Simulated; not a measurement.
A plane-wave DFT run (scalar-relativistic PAW potentials unless the input names others): input and command.

```yaml
crystal:
  lattice:
    - [0.0, 3.2621014708, 3.2621014708]
    - [3.2621014708, 0.0, 3.2621014708]
    - [3.3254188974, 3.3254188974, -0.0633174266]
  atoms:
    - { symbol: Ti, position: [0.5007337692, 0.5007337692, 0.4977986923], spin: -0.29 }
    - { symbol: Ti, position: [0.7492662308, 0.7492662308, 0.7522013077], spin: -0.29 }
    - { symbol: Co, position: [0.125, 0.125, 0.125], spin: 0.76 }
    - { symbol: Co, position: [0.625, 0.125, 0.125], spin: 0.76 }
    - { symbol: Co, position: [0.125, 0.125, 0.625], spin: 0.76 }
    - { symbol: Co, position: [0.125, 0.625, 0.125], spin: 0.76 }
basis:
  ecutwfc: 420
kpoints:
  mp_grid: { grid: [10, 10, 10] }
hamiltonian:
  xc: pbe
  hubbard: { sites: [{ species: Co, l: d, u_eff: 40.0 }] }
scf:
  occupations: { method: gaussian, width: 0.1 }
  max_iter: 50
output:
  forces: true
  eigenvalues: true
  stress: true
magnetization:
  spin_polarized: true
```

```bash
dft run input.yaml --threads 1 --pin off --max-ram 2560MiB --backend cpu --events-out ev --progress --plain --runs-dir out
```

Abridged log:
```
Basis set: ecut = 420 eV, 1405 PW (Γ), exchange–correlation on 64×64×64 points (8 copies of the dense FFT grid, shifted against one another)
Bands: 58, of which v1, the nominal top of the filled ones, is band 46 counted from 1 (45 counted from 0)
Symmetry: 12 space group operations
k-points: 116 of 1000
SCF iter   1: F=—  HF=-25415.859849 eV  |F-HF|=—  |Δ(HF+E_count)|=         —  Δρ=2.99e-1 (↑2.02e-1 ↓2.99e-1) dr2=1.96e2  dr2_m=1.71e0  M=0.334 μB ∫|m|=1.387 μB  β_m=0.30  ethr=3.10e-3  ⟨swp⟩=3.7  Hψ=38390  notcnv=0
spin=Collinear: Kerker preconditioning applied to the charge; magnetization (m = ρ↑ − ρ↓) channel mixes plain (no charge-response kernel on spin).
SCF iter   2: F=—  HF=-25417.219096 eV  |F-HF|=—  |Δ(HF+E_count)|=    1.36e0  Δρ=1.69e-1 (↑1.06e-1 ↓1.69e-1) dr2=9.68e1  dr2_m=8.23e-1  M=0.318 μB ∫|m|=1.401 μB  β_m=0.30  ethr=3.10e-3  ⟨swp⟩=3.0  Hψ=29453  notcnv=0  defer=1162
SCF iter   3: F=—  HF=-25408.685131 eV  |F-HF|=—  |Δ(HF+E_count)|=    8.53e0  Δρ=1.59e-1 (↑9.15e-2 ↓1.59e-1) dr2=1.66e1  dr2_m=1.23e0  M=2.212 μB ∫|m|=3.846 μB  β_m=1.00  ethr=3.10e-3  ⟨swp⟩=4.2  Hψ=35696  notcnv=0  defer=804
SCF iter   4: F=—  HF=-25415.656156 eV  |F-HF|=—  |Δ(HF+E_count)|=    6.97e0  Δρ=1.78e-1 (↑6.31e-2 ↓1.78e-1) dr2=6.04e1  dr2_m=2.89e0  M=0.203 μB ∫|m|=1.501 μB  β_m=0.30  ethr=3.10e-3  ⟨swp⟩=3.7  Hψ=31269  notcnv=0  defer=609
SCF iter   5: F=—  HF=-25493.103969 eV  |F-HF|=—  |Δ(HF+E_count)|=    7.74e1  Δρ=7.94e-1 (↑5.28e-1 ↓7.94e-1) dr2=1.59e3  dr2_m=2.48e1  M=11.084 μB ∫|m|=11.365 μB  β_m=0.30  ethr=3.10e-3  ⟨swp⟩=4.2  Hψ=37934  notcnv=0  defer=673
SCF iter   6: F=—  HF=-25406.521871 eV  |F-HF|=—  |Δ(HF+E_count)|=    8.66e1  Δρ=2.81e-1 (↑8.56e-2 ↓2.81e-1) dr2=7.32e1  dr2_m=1.19e1  M=9.218 μB ∫|m|=9.968 μB  β_m=0.30  ethr=3.10e-3  ⟨swp⟩=4.0  Hψ=35550  notcnv=0  defer=987
SCF iter   7: F=—  HF=-25421.473201 eV  |F-HF|=—  |Δ(HF+E_count)|=    1.50e1  Δρ=2.55e-1 (↑7.07e-2 ↓2.55e-1) dr2=7.08e1  dr2_m=9.98e0  M=9.921 μB ∫|m|=10.626 μB  β_m=1.00  ethr=3.10e-3  ⟨swp⟩=3.0  Hψ=23952  notcnv=0  defer=886
SCF iter   8: F=—  HF=-25450.707715 eV  |F-HF|=—  |Δ(HF+E_count)|=    2.92e1  Δρ=2.13e-1 (↑1.59e-1 ↓2.13e-1) dr2=1.34e2  dr2_m=6.46e-1  M=11.088 μB ∫|m|=11.729 μB  β_m=0.30  ethr=3.10e-3  ⟨swp⟩=2.7  Hψ=22421  notcnv=0  defer=1165
   ...
SCF iter  43: F=—  HF=-25474.974692 eV  |F-HF|=—  |Δ(HF+E_count)|=   1.28e-1  Δρ=9.08e-4 (↑1.66e-4 ↓9.08e-4) dr2=1.40e-4  dr2_m=1.44e-4  M=10.405 μB ∫|m|=13.907 μB  β_m=0.95  ethr=7.24e-7  ⟨swp⟩=4.3  Hψ=38515  notcnv=0  defer=1108
SCF iter  44: F=—  HF=-25474.839595 eV  |F-HF|=—  |Δ(HF+E_count)|=   1.35e-1  Δρ=4.91e-3 (↑1.59e-4 ↓4.91e-3) dr2=3.63e-3  dr2_m=3.95e-3  M=10.423 μB ∫|m|=13.887 μB  β_m=0.98  ethr=1.52e-7  ⟨swp⟩=5.6  Hψ=43634  notcnv=0  defer=1109  recentre
SCF iter  45: F=—  HF=-25474.997612 eV  |F-HF|=—  |Δ(HF+E_count)|=   1.58e-1  Δρ=2.91e-4 (↑6.11e-5 ↓2.91e-4) dr2=1.41e-5  dr2_m=1.42e-5  M=10.412 μB ∫|m|=13.896 μB  β_m=0.99  ethr=1.52e-7  ⟨swp⟩=4.6  Hψ=40344  notcnv=0  defer=1110
SCF iter  46: F=—  HF=-25475.002385 eV  |F-HF|=—  |Δ(HF+E_count)|=   4.77e-3  Δρ=1.69e-4 (↑9.45e-5 ↓1.69e-4) dr2=1.38e-5  dr2_m=4.92e-6  M=10.414 μB ∫|m|=13.892 μB  β_m=0.99  ethr=1.54e-8  ⟨swp⟩=4.5  Hψ=38943  notcnv=0  defer=1110
SCF iter  47: F=—  HF=-25475.001209 eV  |F-HF|=—  |Δ(HF+E_count)|=   1.18e-3  Δρ=4.53e-4 (↑6.66e-5 ↓4.53e-4) dr2=3.81e-5  dr2_m=3.34e-5  M=10.413 μB ∫|m|=13.891 μB  β_m=1.00  ethr=1.50e-8  ⟨swp⟩=3.0  Hψ=26287  notcnv=0  defer=1110  recentre
SCF iter  48: F=—  HF=-25475.001460 eV  |F-HF|=—  |Δ(HF+E_count)|=   2.51e-4  Δρ=4.15e-4 (↑5.34e-5 ↓4.15e-4) dr2=2.70e-5  dr2_m=2.87e-5  M=10.413 μB ∫|m|=13.893 μB  β_m=0.65  ethr=1.50e-8  ⟨swp⟩=12.9  Hψ=71078  notcnv=0
SCF iter  49: F=—  HF=-25475.004223 eV  |F-HF|=—  |Δ(HF+E_count)|=   2.76e-3  Δρ=1.63e-4 (↑2.98e-5 ↓1.63e-4) dr2=5.44e-6  dr2_m=4.28e-6  M=10.414 μB ∫|m|=13.891 μB  β_m=0.60  ethr=1.50e-8  ⟨swp⟩=5.9  Hψ=70943  notcnv=0
SCF iter  50: F=—  HF=-25475.005881 eV  |F-HF|=—  |Δ(HF+E_count)|=   1.66e-3  Δρ=9.74e-5 (↑8.82e-5 ↓9.74e-5) dr2=1.17e-5  dr2_m=2.66e-6  M=10.414 μB ∫|m|=13.890 μB  β_m=0.97  ethr=5.92e-9  ⟨swp⟩=5.9  Hψ=70460  notcnv=0
Occupation matrices written to <dir>
Error: did not converge after 50 iterations: onsite_residual = 4.52e-5 (threshold 1.00e-7), under the density mixer `msr1`, which `scf.mixing.algorithm: auto` chose by the deck's other keys (type `scf.mixing.algorithm: msr1` to keep it); raise `scf.max_iter`, which need not help a stalled SCF, or adjust the mixing (`scf.mixing`) or, under a smearing, its width (`scf.occupations.width`, in either direction: another width is another result); this SCF holds its density and magnetisation to the symmetry operations that it keeps, and cannot end on a state that breaks one of them: if the state sough ...
```

Task: Find the fault.

Result: The fault is an enormous or negative U (hamiltonian.hubbard: not typed → {"sites": [{"species": "Co", "l": "d", "u_eff": 40.0}]}, the first being the value of the sound run). Setting it back cures it. The run stopped without converging. A reference run on usual settings, whose relaxation ended at this geometry, converged, and the end of its own relaxation has pressure 5.29 GPa, largest force 0.000 eV/Å, no gap on the mesh (its cell was held, or driven to that pressure on purpose).

Time: 3 min on 1 thread of Intel(R) Xeon(R) 6975P-C (Granite Rapids), on a shared host, peak memory 1.1 GiB.